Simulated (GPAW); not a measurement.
Runs of GPAW 26.7.0 on BaTiO3. It takes space group P4mm (No. 99, tetragonal). Conventional cell: a = 4.000 Å, b = 4.000 Å, c = 4.018 Å, α = 90.00°, β = 90.00°, γ = 90.00°. Ba (site symmetry 4mm) is surrounded by 12 O at 2.79 to 2.88 Å. Ti (site symmetry 4mm) has 6 O at 1.89 to 2.13 Å as nearest neighbours. O (site symmetry 2mm) has 2 Ti at 2.00 Å as nearest neighbours. O (site symmetry 4mm) is surrounded by 2 Ti at 1.89 to 2.13 Å. 

```csv
task,level,potentials or basis,spin,U,cell,band path,band points,eigensolver,spin axis theta (degrees),spin axis phi (degrees),gap on the mesh (eV),pressure (GPa),largest force (eV/Å)
band structure,r2SCAN+U,"GPAW PAW data sets (gpaw-data 1.2.1), pw",off,Ti d U = 8 eV,as given,"GXMGZRAZ,XR,MA",60,-,-,-,(b),4.8,0.91
band structure,OLYP,"PAW data sets generated in the run's folder for this functional, pw","SOC, no magnetisation",-,as given,"GXMGZRAZ,XR,MA",60,davidson,54.7,45,(a),5.7,0.42
relaxation of cell and atoms,BLYP,"PAW data sets generated in the run's folder for this functional, pw",off,-,relaxed,-,-,davidson,-,-,1.81,0.1,0.01
band structure,PBE,"GPAW PAW data sets (gpaw-data 1.2.1), pw","SOC, no magnetisation",-,as given,"GXMGZRAZ,XR,MA",100,-,90,0,1.80,3.8,0.28
```

Alike in all rows: k mesh 4 × 4 × 4; cutoff (eV) 800; smearing fermi-dirac 0.05 eV; the mesh is coarse, so values aren't converged.

Task: Estimate the missing entries.

Result: (a) 1.84; (b) 3.56.

Caveats: spin-orbit coupling is left out, which moves the levels of the heavy elements (some runs); spin-orbit coupling was added after a scalar SCF, so levels and gaps hold it while energy, forces, pressure and moments don't (some runs); this program's spin-orbit splittings come out too wide for heavy elements (some runs); the PAW data sets were made with another functional, which shifts forces and pressure a little (some runs); the real-space grid changes only in steps as the cell moves (some runs).

A k mesh can miss the band edges, and rows without SOC leave out spin-orbit coupling on Ba.

Wall time of the runs with 5 atoms in the input: OLYP band structure, 2.3 min; PBE band structure, 2.8 min; r2SCAN+U band structure, 6.1 min; BLYP cell relaxation, 12 min. They ran on one thread of Intel Xeon Platinum 8375C (Ice Lake). This isn't a like-for-like benchmark. The hosts were shared with other jobs, which can slow a run.
